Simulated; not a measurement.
¹⁷O NMR of the central transition in MgSiH6O6

Cell: a Materials Project structure (computed, not necessarily an observed phase), atoms as given.

```cif
data_MgSiH6O6
_symmetry_space_group_name_H-M 'P2_1'
_symmetry_Int_Tables_number 4
_cell_length_a 5.1413
_cell_length_b 5.2367
_cell_length_c 7.3901
_cell_angle_alpha 90.000
_cell_angle_beta 90.088
_cell_angle_gamma 90.000
loop_
_atom_site_label
_atom_site_type_symbol
_atom_site_symmetry_multiplicity
_atom_site_Wyckoff_symbol
_atom_site_fract_x
_atom_site_fract_y
_atom_site_fract_z
Mg Mg 2 a 0.2525 0.9996 0.2490
Si Si 2 a 0.7487 0.4982 0.2494
H5 H 2 a 0.5103 0.6350 0.4925
H7 H 2 a 0.0064 0.8803 0.9895
H9 H 2 a 0.7251 0.0515 0.2323
H11 H 2 a 0.1894 0.4623 0.2836
H13 H 2 a 0.0897 0.3159 0.5595
H15 H 2 a 0.5662 0.1545 0.9512
O17 O 2 a 0.6260 0.4852 0.4787
O19 O 2 a 0.1288 0.0253 0.9794
O21 O 2 a 0.0911 0.3023 0.6943
O23 O 2 a 0.5461 0.1577 0.8171
O25 O 2 a 0.0497 0.3386 0.3156
O27 O 2 a 0.6021 0.1926 0.1985
```

One atom of each set is listed.

The numbers come from a DFT calculation (PBE, plane waves and PAW, scalar-relativistic, 420 eV cutoff, Γ-centred 5×4×3 k-points, Fermi–Dirac smearing 0.02 eV).

¹⁷O has I = 5/2 and Q = -25.58 mb (Pyykkö 2018); at 16.4 T its Larmor frequency is ν₀ = 94.7 MHz. Only the quadrupole interaction is simulated: positions count from each site's isotropic chemical shift, and shift anisotropy, dipolar and J coupling are left out.

Question: Give C_Q, η, the quadrupolar product P_Q = |C_Q|(1 + η²/3)^½, the second-order isotropic shift and the breadth of the pattern (static powder) for each O site.

Answer: 

| site | first shell | C_Q (MHz) | η | P_Q (MHz) | δ_QIS (ppm) | breadth (kHz) |
| --- | --- | --- | --- | --- | --- | --- |
| O17 | 1 H at 0.99 Å, 1 Si at 1.81 Å, 1 Mg at 2.11 Å; also 1 H at 1.97 Å | -6.78 | 0.97 | 7.76 | -40.3 | 28.6 |
| O19 | 1 H at 0.99 Å, 1 Si at 1.81 Å, 1 Mg at 2.09 Å; also 1 H at 2.00 Å | -6.74 | 0.93 | 7.66 | -39.2 | 27.8 |
| O21 | 1 H at 1.00 Å, 1 Si at 1.84 Å, 1 Mg at 2.09 Å; also 1 H at 1.70 Å | -6.03 | 0.90 | 6.78 | -30.8 | 21.8 |
| O23 | 1 H at 1.00 Å, 1 Si at 1.80 Å, 1 Mg at 2.13 Å; also 1 H at 1.86 Å | -6.32 | 0.92 | 7.15 | -34.2 | 24.3 |
| O25 | 1 H at 1.00 Å, 1 Si at 1.83 Å, 1 Mg at 2.12 Å; also 1 H at 1.82 Å | -6.22 | 0.84 | 6.92 | -32.1 | 22.6 |
| O27 | 1 H at 1.00 Å, 1 Si at 1.81 Å, 1 Mg at 2.10 Å; also 1 H at 1.85 Å | -5.60 | 1.00 | 6.46 | -27.9 | 19.8 |

δ_QIS = −(ν_Q²/30ν₀²)[I(I+1) − 3/4](1 + η²/3) × 10⁶ ppm with ν_Q = 3|C_Q|/[2I(2I−1)]; it falls as 1/B₀² in ppm, and the breadth as 1/B₀ in kHz.

Time and hardware: a run of the calculation behind this (28 atoms in its input) took 72 s of wall time on one thread of Arm Neoverse V1. The command was `dft run input.yaml --threads 1 --pin off --max-ram 2560MiB --backend cpu --events-out ev --progress --plain --runs-dir out`. The host was shared with other jobs. The program was a development build.
